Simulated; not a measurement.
## MnRh: energy less free atoms and pressure against volume per atom

All results are calculated. Periodic Kohn-Sham DFT of a crystal at fixed atoms; pressure and stress are positive in compression; the energy is the free energy less that of spherical unpolarised free atoms; site moments are those in the method's own spheres, positive along +z.

Cell of the first row (space group P4/mmm, No. 123):
```
MnRh
1.0
      2.7227     0.0000     0.0000
      0.0000     2.7227     0.0000
      0.0000     0.0000     3.4879
Mn Rh
1 1
Direct
  0.00000 0.00000 0.00000
  0.50000 0.50000 0.50000
```

Settings of every row: method all-electron LAPW; functional PBE; relativity scalar; k mesh 13x13x10; filling fermi-dirac; smearing width 0.03 eV; basis error target 0.5 meV/atom; nucleus gaussian.

Atom:
| element | start moment (bohr magneton) |
| --- | --- |
| Mn | 4 |
| Rh | 0 |

Limits: with one magnetic atom in the cell only parallel moments are possible.

| row | volume per atom (Å³) | energy less free atoms (eV/atom) | pressure (GPa) | cell moment (bohr magneton) |
| --- | --- | --- | --- | --- |
| 1 | 12.928 | -8.377 | 10.857 | 3.037 |
| 2 | 13.334 | -8.397 | 5.136 | 3.211 |
| 3 | 13.746 | -8.4039 | 0.368 | 3.39 |
| 4 | 14.158 | ? | ? | ? |
| 5 | 14.571 | -8.3841 | -7.715 | 3.617 |

Question: what energy less free atoms and pressure should row 4 give?

Worked fit of energy less free atoms. Take u = (V_r/V)^(2/3) − 1 with V_r = 13.54 Å³ an atom, which is twice the finite (Eulerian) strain; such expansions in the strain, on which the Birch-Murnaghan equation of state is built, carry the rest volume and the bulk modulus. The shown rows have u = 0.03132, 0.01027, -0.01002, -0.04775. Least squares give energy less free atoms = −8.40202 + 0.334 × u + 14.855 × u² eV/atom; a straight line predicts inner rows, each left out in turn, worse (root mean square 0.015 against 5.4e-05 eV/atom). All shown rows lie on it to the printed digit. Its lowest point lies at u = -0.0112, or V = 13.77 Å³ an atom, and the curvature there gives the bulk modulus at fixed shape and fractions, B = (4/9)(1 + u)² E″(u)/V = 150 GPa. Letting shape and atoms relax would as a rule lower it, by much in layered, chain or molecular crystals. The withheld row has u = -0.02932, so the fit gives −8.40202 + 0.334 × (-0.02932) + 14.855 × (-0.02932)² = -8.3990 eV/atom.

The calculation gave -8.3992 eV/atom. The fit lies 0.0002 eV/atom (0.74 % of the column's range) above it; its largest miss of a shown row is 0.0000 eV/atom.

Worked fit of pressure. Take u = (V_r/V)^(2/3) − 1 with V_r = 13.54 Å³ an atom, which is twice the finite (Eulerian) strain; such expansions in the strain, on which the Birch-Murnaghan equation of state is built, carry the rest volume and the bulk modulus. The shown rows have u = 0.03132, 0.01027, -0.01002, -0.04775. Least squares give pressure = 2.6762 + 243.168 × u + 541.06 × u² GPa; a straight line predicts inner rows, each left out in turn, worse (root mean square 0.53 against 0.19 GPa). The rows lie off it by 0.034, -0.095, 0.074, -0.014 (root mean square 0.063 GPa). The pressure vanishes at u = -0.0113, or V = 13.77 Å³ an atom, and there the bulk modulus at fixed shape and fractions is B = −V dP/dV = (2/3)(1 + u) dP/du = 152 GPa. Letting shape and atoms relax would as a rule lower it, by much in layered, chain or molecular crystals. The withheld row has u = -0.02932, so the fit gives 2.6762 + 243.168 × (-0.02932) + 541.06 × (-0.02932)² = -3.988 GPa.

The calculation gave -3.944 GPa. The fit lies 0.044 GPa (1.1 % of the value, 0.24 % of the column's range) below it; its largest miss of a shown row is 0.095 GPa.

The other values of row 4: cell moment 3.519 bohr magneton.

Timing: 5 timed runs behind this (inputs of 2 atoms) took 96 s to 3.6 min of wall time each (median 2.2 min), on one thread of Intel Xeon Platinum 8559C (Emerald Rapids). Launch command: `dft run input.yaml --threads 1 --pin off --max-ram 3072MiB --backend cpu --events-out ev --progress --plain --runs-dir out`. The hosts were shared, and the program was a development build.
